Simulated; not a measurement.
A sound run on Re (Fm-3m), no spin polarisation (DFT, PBE, PAW with the program's default frozen-core files, scalar-relativistic):

```yaml
crystal:
  lattice:
    - [0.0, 1.975, 1.975]
    - [1.975, 0.0, 1.975]
    - [1.975, 1.975, 0.0]
  atoms:
    - { symbol: Re, position: [0.0, 0.0, 0.0] }
kpoints:
  mp_grid: { grid: [17, 17, 17] }
scf:
  occupations: { method: fermi_dirac, width: 0.1 }
  lower_state_search: "off"
hamiltonian:
  xc: pbe
  pseudopotentials: { kind: paw }
output:
  forces: true
  stress: true
  eigenvalues: true
  populations: true
  dos: { projected: true, de: 0.1, e_range: [-8, 5] }
```

It converged in 6 iterations. The run has no spin polarisation. Pressure -9.01 GPa.

The input is then changed, output keys apart:

```diff
+  symmetry: { detect: false }
+accuracy: low
```

**Question.** How does the run end?

**Answer.** The run converged. Free energy -10868.0154 eV against -10868.0154 eV, cell moment 0.00 μB, pressure -9.01 GPa. The change did no harm here: the energy is that of the sound run to 1 meV per atom.
```
Engine: dft
Pseudopotentials: kind: paw
Pseudopotential: Re, paw, valence charge 15, recommended cutoff 420 eV (normal), Re.paw
Functional definition: PBE
  parameter kappa = 0.804
  parameter beta = 0.06672455060314922
  exchange = pbe_x(kappa = kappa, mu = beta*pi^2/3)
  correlation = pbe_c(beta = beta)
Crystal: 1 atoms, lattice volume = 15.407 Å³
Basis set: ecut = 420 eV, 307 PW (Γ), exchange–correlation on 40×40×40 points (8 copies of the dense FFT grid, shifted against one another)
Bands: 12, of which v1, the nominal top of the filled ones, is band 8 counted from 1 (7 counted from 0)
Symmetry: 1 space group operations
k-points: 2457 of 4913 (time reversal used)
Non-local potential: Re, projectors of the file, l = 0: 3, l = 1: 2, l = 2: 2, l = 3: 1
PAW form: soft (Blöchl's): semilocal exchange-correlation on the pseudo side does not see the compensation charge
PAW one-centre angular grid: Re, 590 points (default); XC on 64 Gauss nodes
Initial density: superposition of atomic densities (neutral atoms: chi_scale 0, normalization atom), corrected by the library's trained network
Initial wavefunctions: pseudopotential atomic-orbital guess
Functional: x = pbe(κ = 0.804, μ = 0.2195149727645171), c = pbe(β = 0.06672455060314922)
SCF iter   1: F=—  HF=-10868.014559 eV  |F-HF|=—  |Δ(HF+E_count)|=         —  Δρ=5.97e-3  dr2=1.64e-3  ethr=1.77e-3  ⟨swp⟩=5.0  Hψ=152849  notcnv=0
preconditioner: auto → none  [metal: Δε(μ)=0.024 eV  Ē_g=10.916 eV  σ=0.100 eV  W_gap=0.06  n_scr=0 (ndim 8)  ℏωp=25.0 eV  f_vac=0.000  D(μ)=0.94/eV (n_scr^D=14)]
[...]
  E_ewald      = -1880.327519
  E_smearing   = -0.030817  (= −TS)
  E_closure    = 0.000000  (closes the sum)
  Σ components = -10868.015447   (vs F -10868.015447, Δ=0.00e0)
--- Forces (eV/Å), atoms counted from 1 ---
  atom   1  Re    -0.00000000    -0.00000000    -0.00000000
  max |Σ_I F_I| component: 4.72e-9 eV/Å
--- Stress (GPa, compression-positive) ---
       -9.011603      -0.000002       0.000000
       -0.000002      -9.011603       0.000000
        0.000000       0.000000      -9.011603
  P = ⅓ Tr σ = -9.0116 GPa (-90.116 kbar)
--- Band table (eV; the first three rows and the last of 2457) ---
  k-point 0: bands = ["-57.0760", "-18.4225", "-18.4225", "-18.4225", "13.1731", "21.2038", "21.2038", "21.2038", "24.1952", "24.1952", "36.0057", "41.3395"]
  k-point 1: bands = ["-57.0728", "-18.4598", "-18.4273", "-18.4273", "13.3278", "21.0983", "21.2750", "21.2750", "24.1372", "24.1372", "36.3015", "40.6473"]
  k-point 2: bands = ["-57.0637", "-18.5658", "-18.4413", "-18.4413", "13.7733", "20.8311", "21.4569", "21.4569", "24.0136", "24.0136", "37.0904", "39.3555"]
  k-point 2456: bands = ["-56.9795", "-19.4533", "-18.5911", "-18.5701", "16.5674", "20.8497", "21.1284", "22.8247", "26.5048", "27.0089", "32.2334", "35.9616"]
--- Löwdin populations: 1 site ---
  site symbol       q [e]
     0     Re     14.8255
  spilling = 0.011636 (of n_electrons = 15.000000)
```

Run times: of two timed runs behind this, the shorter needed 2.3 s of wall time and the longer 52 s, on one thread of Arm Neoverse V1. Launch command: `dft run input.yaml --threads 1 --pin off --max-ram 3072MiB --backend cpu --events-out ev --progress --plain --runs-dir out`. The hosts were shared, and the program was a development build.
